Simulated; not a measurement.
The elements of this relaxed trial crystal are hidden behind letters.

```
lattice vectors (Å)
   0.0000    2.2655    2.2655
   2.2655    0.0000    2.2655
   2.2655    2.2655    0.0000
fractional positions
X 0.0000 0.0000 0.0000
Z 0.5000 0.5000 0.5000
```

Method: DFT PBE, scalar-relativistic, plane waves, PAW. Settings of the last relaxation (2-atom cell): 420 eV, 22×22×22 k points, Gaussian smearing of 0.10 eV, no spin polarisation.

* Space group: Fm-3m (No. 225)
* Conventional cell: a = 4.531 Å
* Volume per atom: 11.63 Å³
* Density: 4.19 g/cm³
* Formation energy: −0.33 eV/atom
* Gap on the 22×22×22 mesh of the 2-atom cell: 0 eV (a metal)

Energies are uncorrected and count from the elements' standard states at the same level.

Question: X is a d-block element of period 4 and Z is a p-block element of period 2. Which elements are they?

Answer: X = Ti, Z = B, so the formula is TiB, here in the rock salt type. Density times volume gives a mean mass of 4.19 × 11.63/1.6605 = 29.3 u per atom, and this set has 29.3 u. Among the elements that the hints allow, noble gases aside, only these give it. Ti has 6 B at 2.27 Å; around B lie 6 Ti at 2.27 Å.

Symmetry constrained the relaxation, so the result can be a saddle point. Another cell of TiB relaxed alike, in Pnma (a cell as deposited in COD), lies 0.52 eV/atom lower, so this cell isn't the stable form at this level.

Wall times, where recorded: PBE single point (2 runs, 2 atoms), 4 to 8.4 s each; PBE cell relaxation (3 runs, 2 to 8 atoms), 17 s to 8.1 min each. They ran on one thread of Intel Xeon at 2.5 GHz (Skylake/Cascade Lake). Each time covers all that its run computed. The hosts were shared, and the program was a development build.
